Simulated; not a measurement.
Runs of the program on MgO2. The structure is trigonal, space group R-3m (No. 166). Conventional cell: a = 3.210 Å, b = 3.210 Å, c = 10.482 Å, α = 90.00°, β = 90.00°, γ = 120.00°. Around Mg (site symmetry -3m) lie 6 O at 2.11 Å. Around O (site symmetry 3m) lie 1 O at 1.49 Å. The cell comes from a database or a generator and needn't be the stable form of this composition.

| share of exact exchange | gap on the mesh (eV) | pressure (GPa) | largest force (eV/Å) |
| --- | --- | --- | --- |
| 0.25 | 4.77 | -6.8 | 0.99 |
| 0.4 | (c) | (b) | 1.47 |
| 0.3 | 5.22 | -8.0 | 1.15 |
| 0.5 | (a) | -12.4 | (d) |

Alike in all rows: task single point; level HSE06 form with a typed share of exact exchange; potentials or basis built-in PAW; no spin polarisation; cell as given; k mesh 5 × 5 × 5; cutoff (eV) 420; smearing fermi-dirac 0.05 eV; the mesh is coarse, so values aren't converged.

Task: Estimate the missing entries.

Result: (a) 7.02; (b) -10.2; (c) 6.12; (d) 1.78.

Caveats: all runs use coarse meshes; odd divisions of the mesh miss points on the zone boundary, where band edges often lie, so the gap on the mesh can be too wide; the PAW data sets come from PBE, with cores solved anew for the run's functional, which leaves a small shift of forces and pressure; the thresholds are loose for stress; forces of over 1 eV/Å show positions far from the minimum, so gaps and moduli don't describe the material at rest (some runs).

A k mesh can miss the band edges.

Cost: 4 timed runs behind this (inputs of 3 atoms) took 6.2 to 6.5 s of wall time each, on 2 threads of Intel Xeon 6975P-C (Granite Rapids). Launch command: `dft run input.yaml --threads 2 --pin off --max-ram 5632MiB --backend cpu --events-out ev --progress --plain --runs-dir out`. The hosts were shared with other jobs. The program was a development build.
